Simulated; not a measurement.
# Au: what changed settings do

All trials start from this input:

```yaml
crystal:
  lattice:
    - [1.411309965, -2.555933025, 0.0]
    - [1.411309965, 2.555933025, 0.0]
    - [0.0, 0.0, 4.89316961]
  atoms:
    - { symbol: Au, position: [0.66532797, 0.33467203, 0.25] }
    - { symbol: Au, position: [0.33467203, 0.66532797, 0.75] }
basis:
  ecutwfc: 420
kpoints:
  mp_grid: { grid: [6, 6, 4] }
hamiltonian:
  xc: pbe
scf:
  occupations: { method: gaussian, width: 0.1 }
output:
  forces: true
  stress: true
  eigenvalues: true
```

Command:

```bash
dft run input.yaml --threads 1 --pin off --max-ram 1331MiB --backend cpu --events-out ev --progress --plain --runs-dir out
```

The run converges in 6 SCF iterations on 39 irreducible k-points: pressure 3.38 GPa, largest force 0.027 eV/Å, no gap.

These settings were drawn at random to show what each does; none of the numbers is a converged property of the crystal. Each trial's input is given as a difference from the reference's; energies are extrapolated to zero smearing where there is one, and pressure is positive in compression. Charged cells sit in a uniform background, and their pressures hang on that convention.

Trial 1:

```diff
-basis:
-  ecutwfc: 420
+basis: {}
 kpoints:
-  mp_grid: { grid: [6, 6, 4] }
+  mp_grid: { grid: [4, 4, 2] }
 hamiltonian:
-  xc: pbe
+  xc: revpbe
+  dispersion: none
 output:
-  forces: true
-  stress: true
+  forces: false
+  stress: false
```

The run converges in 6 SCF iterations on 14 irreducible k-points: no gap.

Trial 2:

```diff
 basis:
-  ecutwfc: 420
+  ecutwfc: "31 Ry"
 hamiltonian:
-  xc: pbe
+  xc: lda
```

The run converges in 6 SCF iterations on 39 irreducible k-points: pressure -9.48 GPa, largest force 0.020 eV/Å, no gap.

Trial 3:

```diff
 scf:
+  n_extra_bands: 0
+  max_iter: 77
```

The program refuses the input:

```text
Error: inconsistent input (scf.n_extra_bands, scf.occupations.method): n_bands = 19 leaves no empty band above the 19 bands per channel that the deck's 38 electrons occupy, and the occupations search for the Fermi level (a smearing at a finite width, or tetrahedra): a level found among occupied bands alone can fill a metal as an insulator …
```

Trial 4:

```diff
 basis:
-  ecutwfc: 420
+  ecutwfc: "38 Ry"
```

The run converges in 6 SCF iterations on 39 irreducible k-points: energy 1.21 meV per atom below the reference, pressure 3.38 GPa, largest force 0.027 eV/Å, no gap.

Trial 5:

```diff
+total_charge: 0.25
 kpoints:
-  mp_grid: { grid: [6, 6, 4] }
+  mp_grid: { kspacing: 1.3 }
 hamiltonian:
+  hubbard: { sites: [{ species: Au, l: d, u_eff: 1.6 }] }
 scf:
-  occupations: { method: gaussian, width: 0.1 }
+  occupations: { method: tetrahedron_uncorrected }
+  mixing: { algorithm: anderson, q_tf: 0.51 }
+  max_iter: 63
```

The run converges in 6 SCF iterations on 3 irreducible k-points: pressure 25.28 GPa (with the neutralising background of the charged cell), largest force 0.037 eV/Å, no gap. It warns that the printed bands weren't solved further after the SCF; that the count of filled bands differs between k-points. Under a U the state reached may not be the lowest.

Trial 6:

```diff
-basis:
-  ecutwfc: 420
+basis: {}
 hamiltonian:
+  dispersion: d4
 scf:
+  mixing: { algorithm: anderson }
+  initial_density: { chi_scale: 0, normalization: atom }
+  max_iter: 61
```

The run converges in 6 SCF iterations on 39 irreducible k-points: pressure -2.14 GPa, largest force 0.026 eV/Å, no gap.

Wall time of the runs with 2 atoms in the input, where recorded: revPBE single point, 1.6 s; PBE+U single point, 2.1 s; LDA single point, 3 s; PBE+D4 single point, 3.3 s; PBE single point (2 runs), 3.7 to 3.9 s each. They ran on one thread (processor not recorded). This isn't a like-for-like benchmark. The program was a development build.
